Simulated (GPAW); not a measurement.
Crystal: Hf.

```
CELL_PARAMETERS angstrom
3.19670 0.00000 0.00000
-1.59835 2.76842 0.00000
0.00000 0.00000 5.05780
ATOMIC_POSITIONS crystal
Hf 0.66667 0.33333 0.75000
Hf 0.33333 0.66667 0.25000
```

```yaml
Program: GPAW 26.7.0
Task: relaxation of cell and atoms
Functional: RPBE
Potentials_or_basis: the program's PAW data sets (release 1.2.1) made for this functional
Cutoff: 600 eV
Basis: pw
k_mesh: 10 × 10 × 5
Occupations: fermi-dirac, width 0.05 eV
Spin: no spin polarisation
```

At the start: pressure 3.8 GPa; volume 22.38 Å³/atom.

Question: How do energy, volume and symmetry change on relaxing?

Answer: Over 6 steps the energy falls by 9.0 meV/atom and the volume is 23.20 Å³/atom (+3.6 %); space group P6_3/mmc (No. 194, to 0.05 Å).

Step by step:
| step | energy change (eV) | largest force (eV/Å) | pressure (GPa) | volume (Å³) |
| --- | --- | --- | --- | --- |
| 1 | 0.0000 | 0.0000 | 3.83 | 44.76 |
| 2 | -0.0100 | 0.0000 | 2.53 | 45.28 |
| 3 | -0.0179 | 0.0000 | 0.06 | 46.34 |
| 4 | -0.0180 | 0.0001 | -0.01 | 46.37 |
| 5 | -0.0180 | 0.0000 | -0.06 | 46.39 |
| 6 | -0.0181 | 0.0000 | -0.05 | 46.39 |

Final structure:
```
Hf
1.0
     3.23940    0.00000    0.00000
    -1.61970    2.80540    0.00000
     0.00000    0.00000    5.10471
Hf
2
Direct
  0.66667 0.33333 0.75000
  0.33333 0.66667 0.25000
```

Caveat: the real-space grid changes only in steps as the cell moves.

Time and hardware: the RPBE cell relaxation behind this (2 atoms in its input) needed 2.2 min of wall time on one thread of Intel Xeon Platinum 8259CL (Skylake/Cascade Lake). The host was shared, so the time is rough.
